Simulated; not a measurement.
Crystal: VSe2.

```
Se V
1.0
     3.35500    0.00000    0.00000
    -1.67750    2.90552    0.00000
     0.00000    0.00000    6.13400
Se V
2 1
Direct
  0.66667 0.33333 0.75000
  0.33333 0.66667 0.25000
  0.00000 0.00000 0.00000
```

Base run:

* Program: an electronic-structure code
* Functional: PBEsol
* Potentials or basis: built-in PAW
* Cutoff: 420 eV (not typed: the program's choice for these potentials)
* k mesh: 8 × 8 × 4
* Occupations: fermi-dirac, width 0.05 eV
* Spin: collinear spin, ferromagnetic start
* Starting moments: [0.0, 0.0, 3.0] μB
* Fixed moment: 3 μB

Its results: pressure 5.4 GPa; site moments Se +0.27; V +1.72 μB; largest force 0.655 eV/Å.

The run is repeated on the same cell with these changes: fixed moment from 3 μB to 0.5 μB; moments at the start from [0.0, 0.0, 3.0] to [0.0, 0.0, 0.5]. What comes out?

Pressure -1.8 GPa; site moments Se -0.02; V +0.48 μB; largest force 0.138 eV/Å.

Caveats: this functional lacks dispersion, which binds the layers, so the pressure and a relaxed spacing across them are unreliable; the total moment is fixed, so each spin has its own Fermi level; the PAW data sets come from PBE, with cores solved anew for the run's functional, which leaves a small shift of forces and pressure; the thresholds are loose for stress.

Cost: of two timed runs behind this (PBEsol single point; inputs of 3 atoms), the shorter took 4.7 s of wall time and the longer 5 s, on 2 threads of Arm Neoverse V1. Launch command: `dft run input.yaml --threads 2 --pin off --max-ram 5632MiB --backend cpu --events-out ev --progress --plain --runs-dir out`. The hosts were shared, so the times are rough. The program was a development build.
